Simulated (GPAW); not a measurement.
SiO2:

```xyz
9
Lattice="4.9150 0.0000 0.0000 -2.4575 4.2565 0.0000 0.0000 0.0000 5.4313" Properties=species:S:1:pos:R:3 pbc="T T T"
Si    2.3047    0.0000    1.8104
Si   -1.1523    1.9959    3.6209
Si    1.3051    2.2606    0.0000
O     2.7648    2.4969    4.7892
O     3.2374    0.6137    2.9788
O     1.3702    1.1459    1.1683
O    -1.0873    3.1105    2.4525
O     0.7800    3.6428    0.6421
O     0.3073    1.7596    4.2630
```

The cell comes from a database or a generator and needn't be the stable form of this composition.

Base run:

- Program: GPAW 26.7.0
- Functional: PBE
- Potentials or basis: GPAW PAW data sets (gpaw-data 1.2.1)
- Cutoff: 800 eV
- Basis: pw
- k mesh: 4 × 4 × 4
- Occupations: fermi-dirac, width 0.05 eV
- Spin: no spin polarisation

Its results: band gap on the k mesh 6.01 eV, indirect (least direct gap 6.30 eV); pressure 9.0 GPa; largest force 0.532 eV/Å.

The run is repeated on the same cell with these changes: functional from PBE to r2SCAN. What comes out?

Band gap on the k mesh 6.71 eV, indirect (least direct gap 6.99 eV); pressure 3.3 GPa; largest force 0.247 eV/Å.

r2SCAN gives the wider gap, since meta-GGAs in the generalised Kohn-Sham scheme recover part of the derivative discontinuity.

Caveats: the PAW data sets were made with another functional, which shifts forces and pressure a little (some runs).

Not every run made on this cell is shown here.

Wall times with 9 atoms in the input: PBE band structure, 7.3 min; r2SCAN band structure, 19 min. They ran on one thread of Arm Neoverse V2. This isn't a like-for-like benchmark. The hosts were shared with other jobs.
